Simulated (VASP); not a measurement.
Crystal: Nb2N.

```
CELL_PARAMETERS angstrom
3.15742 0.00000 0.00000
-1.57871 2.73441 0.00000
0.00000 0.00000 4.85669
ATOMIC_POSITIONS crystal
Nb 0.66667 0.33333 0.25242
Nb 0.33333 0.66667 0.74758
N 0.00000 0.00000 0.50000
```

The cell comes from a database or a generator and needn't be the stable form of this composition.

```yaml
Program: VASP 6.6.1
Task: relaxation of cell and atoms
Functional: PBE
Potentials_or_basis: VASP PAW PBE potentials, release 64 (Nb_sv, N)
Cutoff: 600 eV
k_mesh: 15 × 15 × 10
Occupations: gaussian, width 0.1 eV
Spin: no spin polarisation
```

At the start: pressure -3.9 GPa; volume 13.98 Å³/atom.

Question: How do energy, volume and symmetry change on relaxing?

Answer: Over 5 steps the energy falls by 2.9 meV/atom and the volume is 13.77 Å³/atom (-1.5 %); space group P-3m1 (No. 164, to 0.05 Å).

Step by step:
```tsv
step	energy change (eV)	largest force (eV/Å)	pressure (GPa)	volume (Å³)
1	0.0000	0.2207	-3.89	41.93
2	0.0504	0.4723	10.13	39.90
3	0.0051	0.0826	-1.06	41.46
4	-0.0087	0.0267	0.07	41.29
5	-0.0088	0.0022	0.00	41.32
```

Final structure:
```
Nb N
1.0
     3.13889    0.00000    0.00000
    -1.56945    2.71836    0.00000
     0.00000    0.00000    4.84214
Nb N
2 1
Direct
  0.66667 0.33333 0.25332
  0.33333 0.66667 0.74668
  0.00000 0.00000 0.50000
```

Run time: the PBE cell relaxation behind this (3 atoms in its input) needed 15 min of wall time on one MPI rank of Intel Xeon 6975P-C (Granite Rapids). The command was `mpirun -np 1 vasp_std > vasp.out`. The host was shared, so the time is rough.
